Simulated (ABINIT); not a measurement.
# BN (P1) in ABINIT: reference runs

Reference runs on BN: the cell as given.

Everything below comes from runs of ABINIT 10.8.3 (patched build). Logs are shortened: lines on timing, memory, paths and dates and some standing lists are left out, and cuts for length are marked. The log counts tension as positive stress, the text compression.

**1. The crystal as given**

The typed cell holds 2 atoms: a = 2.846 Å, b = 2.565 Å, c = 2.364 Å, α = 54.54°, β = 65.74°, γ = 56.38°.

The cell comes from a database or a generator and needn't be the stable form of this composition.

**2. Single point, PBE**

run.abi reads:

```
# Pseudopotentials
pp_dirpath "./"
pseudos "B.GGA_PBE-JTH.xml, N.GGA_PBE-JTH.xml"

# Structure
acell 3*1.0 Angstrom
rprim
    -0.1667773300     1.8245355300     2.1783345400
     1.7458935900     0.1381990300     1.8733581800
     1.7792443000     1.5529098800     0.1048483200
ntypat 2
znucl 5 7
natom 2
typat 1 2
xred
     0.0043507200     0.9968376600     0.9967101800
     0.7456492800     0.7531623400     0.7532898200
chkprim 0
chksymtnons 0
tolsym 1.0e-6

# Plane-wave basis
ecut 26.0
pawecutdg 48.0
pawxcdev 0
pawovlp 30

# k points
kptopt 1
ngkpt 11 14 14
nshiftk 1
shiftk 0.0 0.0 0.0

# Exchange and correlation
ixc 11

# Bands and occupations
nband 8
occopt 3
tsmear 0.05 eV

# SCF cycle
nstep 100
tolvrs 1.0e-9

# Output
iomode 3
prtwf 0
prtden 0
prteig 0
prtebands 0
enunit 2
```

Potentials or basis: JTH PAW PBE v2.0.

Launch:

```
abinit run.abi > log 2>&1
```

run.abo:

```text
.Version 10.8.3 of ABINIT
 Symmetries : space group P1 (#  1); Bravais aP (primitive triclinic)
================================================================================
 Values of the parameters that define the memory need of the present run
     intxc =       0    ionmov =       0      iscf =      17    lmnmax =       8
     lnmax =       4     mgfft =      27  mpssoang =       2    mqgrid =    3001
     natom =       2  nloc_mem =       2    nspden =       1   nspinor =       1
    nsppol =       1      nsym =       1    n1xccc =       1    ntypat =       2
    occopt =       3   xclevel =       2
       mpw =         510          nfft =       15552          nkpt =        1080
 PAW method is used; the additional fine FFT grid is defined by:
   mgfftf=        36    nfftf =     34560
================================================================================
================================================================================

--------------------------------------------------------------------------------
------------- Echo of variables that govern the present computation ------------
--------------------------------------------------------------------------------
 -outvars: echo values of preprocessed input variables --------
            acell      1.8897261259E+00  1.8897261259E+00  1.8897261259E+00 Bohr
              amu      1.08110000E+01  1.40067400E+01
          chkprim           0
      chksymtnons           0
             ecut      2.60000000E+01 Hartree
           enunit           2
                       outvar_i_n : Printing only first  50 k-points.
              ixc          11
                       outvar_i_n : Printing only first  50 k-points.
         kptrlatt       11    0    0      0   14    0      0    0   14
          kptrlen      5.91676901E+01
            natom           2
            nband           8
            ngfft          27      24      24
          ngfftdg          36      32      30
             nkpt        1080
            nstep         100
             nsym           1
           ntypat           2
                       prtocc : prtvol=0, do not print more k-points.
           occopt           3
        pawecutdg      4.80000000E+01 Hartree
          pawovlp      3.0000000000E+01
         pawxcdev           0
           prtden           0
        prtebands           0
           prteig           0
            prtwf           0
            rprim     -1.6677733000E-01  1.8245355300E+00  2.1783345400E+00
                       1.7458935900E+00  1.3819903000E-01  1.8733581800E+00
                       1.7792443000E+00  1.5529098800E+00  1.0484832000E-01
          spgroup           1
           tolsym      1.00000000E-06
           tolvrs      1.00000000E-09
           tsmear      1.83746611E-03 Hartree
            typat      1  2
           useylm           1
                       outvars : Printing only first  50 k-points.
           xangst      3.5130377859E+00  1.6935011269E+00  1.9814146960E+00
                       2.5308705241E+00  2.6343411131E+00  3.1141975840E+00
            xcart      6.6386792853E+00  3.2002533238E+00  3.7443311174E+00
[... 141 lines left out ...]
    2     -0.01017270277626     0.00604245221314     0.02653750389207
 frms,max,avg= 1.6775321E-02 2.6537504E-02   5.672E-06  2.235E-05  1.562E-05 h/b

 cartesian forces (eV/Angstrom) at end:
    1      0.52310140893209    -0.31071538563733    -1.36461331671684
    2     -0.52310140893209     0.31071538563733     1.36461331671684
 frms,max,avg= 8.6262171E-01 1.3646133E+00   2.916E-04  1.149E-03  8.034E-04 e/A
 length scales=  1.889726125908  1.889726125908  1.889726125908 bohr
              =  1.000000000000  1.000000000000  1.000000000000 angstroms
 Fermi (or HOMO) energy (hartree) =   0.40661   Average Vxc (hartree)=  -0.47505
 Eigenvalues (hartree) for nkpt=1080  k points:
 kpt#   1, nband=  8, wtk=  0.00046, kpt=  0.0000  0.0000  0.0000 (reduced coord)
  -0.42600    0.28414    0.31832    0.38366    0.46289    0.64503    0.78768    0.87426
      occupation numbers for kpt#   1
   2.00000    2.00000    2.00000    1.99999    0.00000    0.00000    0.00000    0.00000
 prteigrs : prtvol=0 or 1, do not print more k-points.

 Fermi (or HOMO) energy (eV) =  11.06454   Average Vxc (eV)= -12.92667
 Eigenvalues (   eV  ) for nkpt=1080  k points:
 kpt#   1, nband=  8, wtk=  0.00046, kpt=  0.0000  0.0000  0.0000 (reduced coord)
 -11.59209    7.73171    8.66183   10.43993   12.59587   17.55222   21.43379   23.78972
 prteigrs : prtvol=0 or 1, do not print more k-points.

--- !EnergyTerms
iteration_state     : {dtset: 1, }
comment             : Components of total free energy in Hartree
kinetic             :  8.04307050001152E+00
hartree             :  1.87428974531134E+00
xc                  : -3.92792294148498E+00
Ewald energy        : -1.31832820820328E+01
psp_core            :  7.44817683870114E-01
local_psp           : -7.87267189153283E+00
PAW spherical_terms :  1.39894075009987E+00
internal            : -1.29227582357578E+01
'-kT*entropy'       : -4.09501661580510E-10
total_energy        : -1.29227582361673E+01
total_energy_eV     : -3.51646165727781E+02
...

--- !EnergyTermsDC
iteration_state     : {dtset: 1, }
comment             : '"Double-counting" decomposition of free energy'
band_energy         :  3.49708194548795E-01
Ewald energy        : -1.31832820820328E+01
psp_core            :  7.44817683870114E-01
xc_dc               : -1.07102825381183E+00
PAW spherical_terms :  2.37024761657263E-01
internal            : -1.29227596957685E+01
'-kT*entropy'       : -4.09501661580510E-10
total_energy_dc     : -1.29227596961780E+01
total_energy_dc_eV  : -3.51646205456696E+02
...

--- !EnergyTermsWithPAWCore
iteration_state     : {dtset: 1, }
comment             : 'Components of total free energy, including PAW core contributions'
Total energy        : -7.96415121558178E+01
Total energy DC     : -7.96415136158285E+01
Total energy (eV)   : -2.16715594848595E+03
Total energy DC (eV): -2.16715598821486E+03
...

 Cartesian components of stress tensor (hartree/bohr^3)
  sigma(1 1)= -6.20315893E-04  sigma(3 2)=  3.53916552E-03
  sigma(2 2)= -2.76283558E-03  sigma(3 1)= -1.19486986E-03
  sigma(3 3)=  3.92187234E-04  sigma(2 1)= -1.10620560E-03

-Cartesian components of stress tensor (GPa)         [Pressure=  2.9332E+01 GPa]
- sigma(1 1)= -1.82503237E+01  sigma(3 2)=  1.04125844E+02
- sigma(2 2)= -8.12854292E+01  sigma(3 1)= -3.51542849E+01
- sigma(3 3)=  1.15385468E+01  sigma(2 1)= -3.25456924E+01

== END DATASET(S) ==============================================================
================================================================================

 -outvars: echo values of variables after computation  --------
            acell      1.8897261259E+00  1.8897261259E+00  1.8897261259E+00 Bohr
           etotal     -1.2922759696E+01
            fcart      1.0172702776E-02 -6.0424522131E-03 -2.6537503892E-02
                      -1.0172702776E-02  6.0424522131E-03  2.6537503892E-02
            rprim     -1.6677733000E-01  1.8245355300E+00  2.1783345400E+00
                       1.7458935900E+00  1.3819903000E-01  1.8733581800E+00
                       1.7792443000E+00  1.5529098800E+00  1.0484832000E-01
           strten     -6.2031589310E-04 -2.7628355832E-03  3.9218723405E-04
                       3.5391655179E-03 -1.1948698562E-03 -1.1062055990E-03
           xangst      3.5130377859E+00  1.6935011269E+00  1.9814146960E+00
                       2.5308705241E+00  2.6343411131E+00  3.1141975840E+00
             xred      4.3507200000E-03  9.9683766000E-01  9.9671018000E-01
                       7.4564928000E-01  7.5316234000E-01  7.5328982000E-01
 Calculation completed.
```

Wall time 2.2 min (1 thread of Arm Neoverse V1, shared host); peak memory 0.21 GiB.

What came out:

```yaml
Free_energy: -351.6462 eV
Pressure: 29.3 GPa
Largest_force: 1.494 eV/Å
Band_gap_on_the_k_mesh: 1.24 eV, indirect (least direct gap 2.16 eV)
```

Forces in eV/Å, atoms in the order of the input:
```
B    0.523 -0.311 -1.365
N   -0.523  0.311  1.365
```

Stress tensor (GPa, compression positive):
```
  18.25   32.55   35.15
  32.55   81.29 -104.13
  35.15 -104.13  -11.54
```

Caveat: the pressure on the cell as given is tens of GPa; an odd mesh through Γ misses points on the zone boundary, where band edges often lie; forces of over 1 eV/Å show positions far from the minimum, so gaps and moduli don't describe the material at rest; the atomic spheres overlap.

**3. Single point, PBE**

run.py reads:

```python
import json, os
import numpy as np
from ase.units import GPa
from ase.calculators.abinit import Abinit, AbinitProfile
from ase import Atoms

atoms = Atoms(['B', 'N'],
              cell=[[-0.16677733, 1.82453553, 2.17833454], [1.74589359, 0.13819903, 1.87335818], [1.7792443, 1.55290988, 0.10484832]],
              scaled_positions=[[0.00435072, 0.99683766, 0.99671018], [0.74564928, 0.75316234, 0.75328982]],
              pbc=True)

profile = AbinitProfile(command='abinit', pp_paths=[os.path.abspath('pseudos')])
params = dict(
    pps='pawxml', xc='PBE',
    chksymtnons=0,
    tolsym=1e-06,
    ecut=707.496,
    pawecutdg=1306.1465,
    pawxcdev=0,
    pawovlp=30,
    kptopt=1,
    ngkpt=[11, 14, 14],
    nshiftk=1,
    shiftk=[0.0, 0.0, 0.0],
    ixc=11,
    nband=8,
    occopt=3,
    tsmear=0.05,
    nstep=100,
    tolvrs=1e-09,
    prtwf=0,
    prtden=0,
)

atoms.calc = Abinit(profile=profile, directory='run', **params)
energy = atoms.get_potential_energy()
forces = atoms.get_forces()
stress = atoms.get_stress()
print(f'energy {energy:.6f} eV')
print('forces (eV/A)')
print(np.round(forces, 5))
print('stress (GPa, Voigt, tension positive)', np.round(stress / GPa, 4))
json.dump(dict(energy=energy, forces=forces.tolist(), stress=stress.tolist(), cell=atoms.cell.tolist(), frac=atoms.get_scaled_positions(wrap=False).tolist()), open('results.json', 'w'))
```

Potentials or basis: JTH PAW PBE v2.0.

Launch:

```
python run.py
```

Output:

```text
energy -351.646166 eV
forces (eV/A)
[[ 0.5231  -0.31072 -1.36461]
 [-0.5231   0.31072  1.36461]]
stress (GPa, Voigt, tension positive) [-18.2503 -81.2854  11.5385 104.1258 -35.1543 -32.5457]
```

abinit.in:

```text
chksymtnons 0
ecut 707.496 eV
ixc 11
kptopt 1
natom 2
nband 8
ngkpt
11 14 14
nshiftk 1
nsppol 1
nstep 100
occopt 3
pawecutdg 1306.1465 eV
pawovlp 30
pawxcdev 0
prtden 0
prtwf 0
shiftk
0.0 0.0 0.0
tolsym 1e-06
tolvrs 1e-09
tsmear 0.05 eV
#Definition of the unit cell
acell
1.00000000000000 1.00000000000000 1.00000000000000 Angstrom
rprim
-0.16677733000000 1.82453553000000 2.17833454000000
1.74589359000000 0.13819903000000 1.87335818000000
1.77924430000000 1.55290988000000 0.10484832000000
chkprim 0 # Allow non-primitive cells
#Definition of the atom types
ntypat 2
znucl 5 7
#Enumerate different atomic species
typat
 1 2
pseudos "./pseudos/B.GGA_PBE-JTH.xml,
./pseudos/N.GGA_PBE-JTH.xml"
#Definition of the atoms
xcart
6.63867928509853 3.20025332367336 3.74433111722936
4.78265215047139 4.97818322575525 5.88498053542211
chkexit 1 # abinit.exit file in the running directory terminates after the current SCF
```

abinit.abo:

```text
.Version 10.8.3 of ABINIT
 Symmetries : space group P1 (#  1); Bravais aP (primitive triclinic)
================================================================================
 Values of the parameters that define the memory need of the present run
     intxc =       0    ionmov =       0      iscf =      17    lmnmax =       8
     lnmax =       4     mgfft =      27  mpssoang =       2    mqgrid =    3001
     natom =       2  nloc_mem =       2    nspden =       1   nspinor =       1
    nsppol =       1      nsym =       1    n1xccc =       1    ntypat =       2
    occopt =       3   xclevel =       2
       mpw =         510          nfft =       15552          nkpt =        1080
 PAW method is used; the additional fine FFT grid is defined by:
   mgfftf=        36    nfftf =     34560
================================================================================
================================================================================

--------------------------------------------------------------------------------
------------- Echo of variables that govern the present computation ------------
--------------------------------------------------------------------------------
 -outvars: echo values of preprocessed input variables --------
            acell      1.8897261259E+00  1.8897261259E+00  1.8897261259E+00 Bohr
              amu      1.08110000E+01  1.40067400E+01
          chkexit           1
          chkprim           0
      chksymtnons           0
             ecut      2.59999984E+01 Hartree
                       outvar_i_n : Printing only first  50 k-points.
              ixc          11
                       outvar_i_n : Printing only first  50 k-points.
         kptrlatt       11    0    0      0   14    0      0    0   14
          kptrlen      5.91676901E+01
            natom           2
            nband           8
            ngfft          27      24      24
          ngfftdg          36      32      30
             nkpt        1080
            nstep         100
             nsym           1
           ntypat           2
                       prtocc : prtvol=0, do not print more k-points.
           occopt           3
        pawecutdg      4.79999985E+01 Hartree
          pawovlp      3.0000000000E+01
         pawxcdev           0
           prtden           0
            prtwf           0
            rprim     -1.6677733000E-01  1.8245355300E+00  2.1783345400E+00
                       1.7458935900E+00  1.3819903000E-01  1.8733581800E+00
                       1.7792443000E+00  1.5529098800E+00  1.0484832000E-01
          spgroup           1
           tolsym      1.00000000E-06
           tolvrs      1.00000000E-09
           tsmear      1.83746611E-03 Hartree
            typat      1  2
           useylm           1
                       outvars : Printing only first  50 k-points.
           xangst      3.5130377858E+00  1.6935011269E+00  1.9814146960E+00
                       2.5308705240E+00  2.6343411130E+00  3.1141975838E+00
            xcart      6.6386792851E+00  3.2002533237E+00  3.7443311172E+00
[... 132 lines left out ...]
    1       0.133140545419      0.061882095135     -0.011301244507
    2      -0.133419710439     -0.062041814635      0.011125749247

 cartesian coordinates (angstrom) at end:
    1      3.51303778578468     1.69350112685563     1.98141469596853
    2      2.53087052398871     2.63434111298209     3.11419758384041

 cartesian forces (hartree/bohr) at end:
    1      0.01017270278832    -0.00604245222095    -0.02653750389646
    2     -0.01017270278832     0.00604245222095     0.02653750389646
 frms,max,avg= 1.6775321E-02 2.6537504E-02   5.672E-06  2.235E-05  1.562E-05 h/b

 cartesian forces (eV/Angstrom) at end:
    1      0.52310140955252    -0.31071538603910    -1.36461331694230
    2     -0.52310140955252     0.31071538603910     1.36461331694230
 frms,max,avg= 8.6262171E-01 1.3646133E+00   2.916E-04  1.149E-03  8.034E-04 e/A
 length scales=  1.889726125908  1.889726125908  1.889726125908 bohr
              =  1.000000000000  1.000000000000  1.000000000000 angstroms
 Fermi (or HOMO) energy (hartree) =   0.40661   Average Vxc (hartree)=  -0.47505
 Eigenvalues (hartree) for nkpt=1080  k points:
 kpt#   1, nband=  8, wtk=  0.00046, kpt=  0.0000  0.0000  0.0000 (reduced coord)
  -0.42600    0.28414    0.31832    0.38366    0.46289    0.64503    0.78768    0.87426
      occupation numbers for kpt#   1
   2.00000    2.00000    2.00000    1.99999    0.00000    0.00000    0.00000    0.00000
 prteigrs : prtvol=0 or 1, do not print more k-points.

--- !EnergyTerms
iteration_state     : {dtset: 1, }
comment             : Components of total free energy in Hartree
kinetic             :  8.04307049997842E+00
hartree             :  1.87428974525832E+00
xc                  : -3.92792294147547E+00
Ewald energy        : -1.31832820821172E+01
psp_core            :  7.44817683870114E-01
local_psp           : -7.87267189136250E+00
PAW spherical_terms :  1.39894075009379E+00
internal            : -1.29227582357545E+01
'-kT*entropy'       : -4.09501664005732E-10
total_energy        : -1.29227582361640E+01
total_energy_eV     : -3.51646165727691E+02
...

--- !EnergyTermsDC
iteration_state     : {dtset: 1, }
comment             : '"Double-counting" decomposition of free energy'
band_energy         :  3.49708194586148E-01
Ewald energy        : -1.31832820821172E+01
psp_core            :  7.44817683870114E-01
xc_dc               : -1.07102825376128E+00
PAW spherical_terms :  2.37024761656946E-01
internal            : -1.29227596957652E+01
'-kT*entropy'       : -4.09501664005732E-10
total_energy_dc     : -1.29227596961747E+01
total_energy_dc_eV  : -3.51646205456607E+02
...

--- !EnergyTermsWithPAWCore
iteration_state     : {dtset: 1, }
comment             : 'Components of total free energy, including PAW core contributions'
Total energy        : -7.96415121558144E+01
Total energy DC     : -7.96415136158252E+01
Total energy (eV)   : -2.16715594848586E+03
Total energy DC (eV): -2.16715598821477E+03
...

 Cartesian components of stress tensor (hartree/bohr^3)
  sigma(1 1)= -6.20315893E-04  sigma(3 2)=  3.53916552E-03
  sigma(2 2)= -2.76283558E-03  sigma(3 1)= -1.19486986E-03
  sigma(3 3)=  3.92187234E-04  sigma(2 1)= -1.10620560E-03

-Cartesian components of stress tensor (GPa)         [Pressure=  2.9332E+01 GPa]
- sigma(1 1)= -1.82503237E+01  sigma(3 2)=  1.04125844E+02
- sigma(2 2)= -8.12854292E+01  sigma(3 1)= -3.51542849E+01
- sigma(3 3)=  1.15385468E+01  sigma(2 1)= -3.25456924E+01

== END DATASET(S) ==============================================================
================================================================================

 -outvars: echo values of variables after computation  --------
            acell      1.8897261259E+00  1.8897261259E+00  1.8897261259E+00 Bohr
           etotal     -1.2922759696E+01
            fcart      1.0172702788E-02 -6.0424522210E-03 -2.6537503896E-02
                      -1.0172702788E-02  6.0424522210E-03  2.6537503896E-02
            rprim     -1.6677733000E-01  1.8245355300E+00  2.1783345400E+00
                       1.7458935900E+00  1.3819903000E-01  1.8733581800E+00
                       1.7792443000E+00  1.5529098800E+00  1.0484832000E-01
           strten     -6.2031589284E-04 -2.7628355830E-03  3.9218723438E-04
                       3.5391655180E-03 -1.1948698565E-03 -1.1062055992E-03
           xangst      3.5130377858E+00  1.6935011269E+00  1.9814146960E+00
                       2.5308705240E+00  2.6343411130E+00  3.1141975838E+00
             xred      4.3507199998E-03  9.9683765996E-01  9.9671017996E-01
                       7.4564927997E-01  7.5316233997E-01  7.5328981997E-01
 Calculation completed.
```

Wall time 2.3 min (1 thread of Arm Neoverse V1, shared host); peak memory 0.21 GiB.

Results:

- Free energy: -351.6462 eV
- Pressure: 29.3 GPa
- Largest force: 1.494 eV/Å
- Band gap on the k mesh: 1.24 eV, indirect (least direct gap 2.16 eV)

Forces in eV/Å, atoms in the order of the input:
```
B    0.523 -0.311 -1.365
N   -0.523  0.311  1.365
```

Caveat: the pressure on the cell as given is tens of GPa; an odd mesh through Γ misses points on the zone boundary, where band edges often lie; forces of over 1 eV/Å show positions far from the minimum, so gaps and moduli don't describe the material at rest; the atomic spheres overlap.
